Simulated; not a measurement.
All numbers below come from an electronic-structure code, DFT PBE, scalar-relativistic, plane waves, PAW. Cutoff 420 eV, Γ-centred k meshes of 216 to 1728 points, fixed occupations in insulators, in metals Fermi–Dirac smearing of 0.15 eV (Gaussian, 0.2 eV, where magnetic), no spin polarisation. Values of metals depend on mesh and smearing. Spin–orbit coupling is left out. Each crystal stands at its own equilibrium volume, in the symmetry named.

Question: Order these crystals by the Debye temperature from the elastic constants, lowest first.
A. CsPbBr3 (Pm-3m, 5 atoms in the cell, 43.3 Å³/atom, Pb next to 6 Br)
B. InGaAs2 (R3m, 4 atoms in the cell, 26.7 Å³/atom, Ga next to 4 As)
C. ScAl (Pm-3m, 2 atoms in the cell, 19.4 Å³/atom, Sc next to 8 Al)
D. SiC (F-43m, 2 atoms in the cell, 10.5 Å³/atom, Si next to 4 C)

Answer: A (127 K), B (267 K), C (430 K), D (1146 K).

Cost: 4 runs of about 31 core-minutes in all, on AMD EPYC 9R45 (Zen 5), Intel Xeon Processor @ 2.50GHz (Skylake/Cascade Lake), Intel Xeon 6975P-C (Granite Rapids) (shared hosts).